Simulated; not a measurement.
Cd₂SeS (P3m1) from a database structure, relaxed with r2SCAN. Space group P3m1 (No. 156), trigonal; a = 4.251 Å, c = 6.929 Å in the conventional setting, 27.11 Å³ an atom. Cd has 1 S at 2.55 Å and 3 Se at 2.63 Å; Cd has 3 S at 2.57 Å and 1 Se at 2.66 Å; Se has 4 Cd at 2.63–2.66 Å; S has 4 Cd at 2.55–2.57 Å.

```cif
data_structure
_symmetry_space_group_name_H-M 'P 1'
_symmetry_Int_Tables_number 1
_cell_length_a 4.2506
_cell_length_b 4.2506
_cell_length_c 6.9293
_cell_angle_alpha 90.000
_cell_angle_beta 90.000
_cell_angle_gamma 120.000
_cell_volume 108.42
loop_
_atom_site_label
_atom_site_type_symbol
_atom_site_fract_x
_atom_site_fract_y
_atom_site_fract_z
_atom_site_occupancy
Cd1 Cd 0.00000 0.00000 0.48932 1
Cd2 Cd 0.33333 0.66667 0.01058 1
Se1 Se 0.33333 0.66667 0.62643 1
S1 S 0.00000 0.00000 0.12167 1
```

The questions ask for values computed with an electronic-structure code on this geometry. No magnetic order and no zero-point or thermal motion.

Given (12×12×4 mesh): The LDA gap is direct at Γ: 0.47 eV.

(1) How does the gap change from LDA to PBE (12×12×4)?

(2) Estimate the gap with PBE+SOC on 12×12×4.

(3) What does PBE0 give for the gap (6×6×4 mesh)?

(4) Order these levels by the gap that they give, smallest first.
A. HSE06
B. PBE0
C. LDA
D. r2SCAN
E. PBE

(5) Relaxed again with PBEsol, is the cell stable at the zone centre, and where do its optical modes lie?

Answers

(1) With PBE the gap is 0.75 eV and direct, at Γ. The gap differs by +0.28 eV from LDA's.

(2) The PBE+SOC gap is direct at Γ: 0.65 eV. Spin-orbit coupling itself accounts for -0.10 eV. The gap differs by +0.18 eV from LDA's.

(3) PBE0 gives a direct gap of 2.31 eV at Γ. The gap differs by +1.84 eV from LDA's.

(4) C (0.47 eV), E (0.75 eV), D (1.22 eV), A (1.70 eV), B (2.31 eV).

(5) All optical modes at Γ are real, from 37 to 262 cm⁻¹ without the longitudinal term; this says nothing of other wave vectors. With the long-range field the highest mode reaches 285 cm⁻¹. By the program's warning the force constants, and with them frequencies and ε⁰, aren't converged on this mesh.

Only the levels marked +SOC include spin-orbit coupling.

The meshes of the hybrids are coarse, so their gaps aren't converged to the digits shown.

Timing: 10 timed runs behind this took 16 s to 4.6 min of wall time each (median 39 s), on 2 threads of Arm Neoverse V1. For example: PBE relaxation (4 atoms), 16 s; PBEsol relaxation (4 atoms), 24 s; PBE band structure (4 atoms), 24 s; r2SCAN relaxation (4 atoms), 42 s; HSE06 single point (4 atoms), 3.7 min; PBEsol phonon run, 4.6 min. Launch command: `dft run input.yaml --threads 2 --pin off --max-ram 2211MiB --backend cpu --events-out ev --progress --plain --runs-dir out`. The times give a sense of scale, and aren't a controlled comparison. The hosts were shared with other jobs. The program was a development build.
